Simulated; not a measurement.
What Hf2S must beat in the Hf–S system

Computed with DFT PBE+D3(BJ), scalar-relativistic, plane waves, PAW. All cells share a 420 eV cutoff and Γ-centred k meshes spaced at most about 0.3 Å⁻¹ (about 0.25 or finer for metals, 2π included). No spin polarisation.

Energies over the elements count from the elements' standard structures at the same level, with no fitted energy shifts.

These are static total energies at zero pressure. The k mesh leaves some 4 meV/atom of noise in the energy of each metallic cell. These runs have no spin–orbit coupling, which can matter for Hf.

The table holds the lowest structure computed at each composition within 0.1 eV/atom of the hull, and the phase in question; other known phases may be missing.

```csv
phase,form,source,x(S),ΔE_f (eV/atom)
Hf,element,-,0.0000,0.000
Hf2S,P6_3/mmc,Materials Project,0.3333,?
HfS,"tungsten carbide type, P-6m2",Materials Project,0.5000,-1.647
HfS2,"cadmium iodide type, P-3m1",Materials Project,0.6667,-1.612
HfS3,P2_1/m,Materials Project,0.7500,-1.267
S,element,-,1.0000,0.000
```

Question: Below what formation energy would Hf2S be stable against the other rows?

Answer: The lowest mixture at x = 0.3333 joins Hf (x = 0.0000) and HfS (x = 0.5000). The lever rule gives a share t = (0.3333 − 0.0000)/(0.5000 − 0.0000) = 0.667 of the atoms in HfS, so the tie line stands at 0.000 + 0.667 × (-1.647 − (0.000)) = -1.099 eV/atom.

Question: Does it get there?

Answer: The cell (P6_3/mmc; a = 3.349 Å, c = 11.730 Å) has -1.115 eV/atom, 16 meV/atom below the line. So it is stable against the phases computed.
